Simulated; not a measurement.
Varying the input for FeCo

All trials start from this input:

```yaml
crystal:
  lattice:
    - [2.8390261, 0.0, 0.0]
    - [0.0, 2.8390261, 0.0]
    - [0.0, 0.0, 2.8390261]
  atoms:
    - { symbol: Fe, position: [0.0, 0.0, 0.0], spin: 4.0 }
    - { symbol: Co, position: [0.5, 0.5, 0.5], spin: 3.0 }
basis:
  ecutwfc: 420
kpoints:
  mp_grid: { grid: [6, 6, 6] }
hamiltonian:
  xc: pbe
scf:
  occupations: { method: gaussian, width: 0.1 }
  lower_state_search: "off"
output:
  forces: true
  stress: true
  eigenvalues: true
  populations: true
magnetization:
  spin_polarized: true
```

Command:

```bash
dft run input.yaml --threads 1 --pin off --max-ram 1331MiB --backend cpu --events-out ev --progress --plain --runs-dir out
```

The run converges in 14 SCF iterations on 20 irreducible k-points: pressure 2.62 GPa, no gap, cell moment 4.69 μB.

Settings here are deliberately varied, not converged. Each trial's input is given as a difference from the reference's; energies are extrapolated to zero smearing where there is one, and pressure is positive in compression. Charged cells sit in a uniform background, and their pressures hang on that convention.

Trial 1:

```diff
 crystal:
   atoms:
-    - { symbol: Fe, position: [0.0, 0.0, 0.0], spin: 4.0 }
-    - { symbol: Co, position: [0.5, 0.5, 0.5], spin: 3.0 }
+    - { symbol: Fe, position: [0.0, 0.0, 0.0], spin: 3.16 }
+    - { symbol: Co, position: [0.5, 0.5, 0.5], spin: 2.07 }
+total_charge: 0.1
```

The run converges in 19 SCF iterations on 20 irreducible k-points: pressure 6.46 GPa (with the neutralising background of the charged cell), no gap, cell moment 4.72 μB.

Trial 2:

```diff
 crystal:
   atoms:
-    - { symbol: Fe, position: [0.0, 0.0, 0.0], spin: 4.0 }
-    - { symbol: Co, position: [0.5, 0.5, 0.5], spin: 3.0 }
+    - { symbol: Fe, position: [0.0, 0.0, 0.0], spin: 3.16 }
+    - { symbol: Co, position: [0.5, 0.5, 0.5], spin: 2.07 }
 basis:
-  ecutwfc: 420
+  ecutwfc: 400
 kpoints:
-  mp_grid: { grid: [6, 6, 6] }
+  mp_grid: { grid: [4, 4, 4], shift: [0.5, 0.5, 0.5] }
 scf:
-  occupations: { method: gaussian, width: 0.1 }
+  occupations: { method: gaussian, width: 0.014 }
```

The run converges in 16 SCF iterations on 4 irreducible k-points: energy 29.6 meV per atom below the reference, pressure 3.12 GPa, no gap, cell moment 4.75 μB. It warns that the cutoff lies under the recommended one, 420 eV for these potentials.

Trial 3:

```diff
 crystal:
   atoms:
-    - { symbol: Fe, position: [0.0, 0.0, 0.0], spin: 4.0 }
-    - { symbol: Co, position: [0.5, 0.5, 0.5], spin: 3.0 }
+    - { symbol: Fe, position: [0.0, 0.0, 0.0], spin: 3.16 }
+    - { symbol: Co, position: [0.5, 0.5, 0.5], spin: 2.07 }
+total_charge: 1
 scf:
-  occupations: { method: gaussian, width: 0.1 }
+  occupations: { method: tetrahedron_uncorrected }
```

The run converges in 19 SCF iterations on 20 irreducible k-points: pressure 41.41 GPa (with the neutralising background of the charged cell), no gap, cell moment 4.60 μB. It warns that the printed bands weren't solved further after the SCF.

Trial 4:

```diff
 crystal:
   atoms:
-    - { symbol: Fe, position: [0.0, 0.0, 0.0], spin: 4.0 }
-    - { symbol: Co, position: [0.5, 0.5, 0.5], spin: 3.0 }
+    - { symbol: Fe, position: [0.0, 0.0, 0.0], spin: 3.16 }
+    - { symbol: Co, position: [0.5, 0.5, 0.5], spin: 2.07 }
 hamiltonian:
-  xc: pbe
+  xc: blyp
+accuracy: high
```

The run converges in 18 SCF iterations on 20 irreducible k-points: pressure 10.44 GPa, no gap, cell moment 4.59 μB.

Trial 5 (atoms moved):

```diff
 crystal:
   atoms:
-    - { symbol: Fe, position: [0.0, 0.0, 0.0], spin: 4.0 }
-    - { symbol: Co, position: [0.5, 0.5, 0.5], spin: 3.0 }
+    - { symbol: Fe, position: [0.0499924288, -0.039382489, -0.0262079972], spin: 3.16 }
+    - { symbol: Co, position: [0.5272312744, 0.543443365, 0.5568224381], spin: 2.07 }
 kpoints:
-  mp_grid: { grid: [6, 6, 6] }
+  mp_grid: { kspacing: 1.2 }
 hamiltonian:
-  xc: pbe
+  xc: blyp
 scf:
+  max_iter: 60
 output:
+  dos: { projected: true }
```

The run converges in 27 SCF iterations on 8 irreducible k-points: pressure 39.60 GPa, largest force 1.600 eV/Å, no gap, cell moment 5.23 μB. It warns that the state may be a saddle point, with a lower one beside it. Forces of BLYP on these PAW sets can be off by 10 %.

Trial 6:

```diff
 crystal:
   atoms:
-    - { symbol: Fe, position: [0.0, 0.0, 0.0], spin: 4.0 }
-    - { symbol: Co, position: [0.5, 0.5, 0.5], spin: 3.0 }
+    - { symbol: Fe, position: [0.0, 0.0, 0.0] }
+    - { symbol: Co, position: [0.5, 0.5, 0.5] }
 kpoints:
-  mp_grid: { grid: [6, 6, 6] }
+  mp_grid: { grid: [4, 4, 4] }
+  band_path: { path: [VBM, CBM], npoints: 5 }
 scf:
-  lower_state_search: "off"
+  lower_state_search: standard
 output:
-  populations: true
```

The run converges in 43 SCF iterations on 10 irreducible k-points: energy 26.4 meV per atom above the reference, pressure 5.00 GPa, no gap, cell moment 4.96 μB. It warns that the state may be a saddle point, with a lower one beside it; that no starting moments were given.

Trial 7:

```diff
 crystal:
   atoms:
-    - { symbol: Fe, position: [0.0, 0.0, 0.0], spin: 4.0 }
-    - { symbol: Co, position: [0.5, 0.5, 0.5], spin: 3.0 }
+    - { symbol: Fe, position: [0.0, 0.0, 0.0], spin: 3.16 }
+    - { symbol: Co, position: [0.5, 0.5, 0.5], spin: 2.07 }
 basis:
+  ecutrho_ratio: 3
```

The run converges in 18 SCF iterations on 20 irreducible k-points: energy 0.14 meV per atom below the reference, pressure 2.63 GPa, no gap, cell moment 4.69 μB. It warns that the density cutoff lies under the recommended one.

Trial 8:

```diff
 crystal:
   atoms:
-    - { symbol: Fe, position: [0.0, 0.0, 0.0], spin: 4.0 }
-    - { symbol: Co, position: [0.5, 0.5, 0.5], spin: 3.0 }
+    - { symbol: Fe, position: [0.0, 0.0, 0.0] }
+    - { symbol: Co, position: [0.5, 0.5, 0.5] }
 basis:
-  ecutwfc: 420
+  ecutwfc: "39 Ry"
 kpoints:
-  mp_grid: { grid: [6, 6, 6] }
+  mp_grid: { grid: [2, 2, 2], shift: [0.25, 0.25, 0.25] }
 scf:
-  lower_state_search: "off"
+  mixing: { beta: 0.63, ndim: 20 }
+  max_iter: 80
+  convergence: { dr2_threshold: "1e-11 eV" }
 output:
-  populations: true
 magnetization:
+  initial_magnetization: 6.0
+  spin_locking: { lock_magnetization: hard }
```

The run converges in 15 SCF iterations on 4 irreducible k-points: energy 762 meV per atom above the reference, pressure 24.16 GPa, no gap, cell moment 6.00 μB. It warns that the mesh lowers the symmetry.

Wall time of the runs with 2 atoms in the input: PBE single point (7 runs), 2.5 to 30 s each; BLYP single point (2 runs), 5.8 s each. They ran on one thread (processor not recorded). Each time covers all that its run computed. The program was a development build.
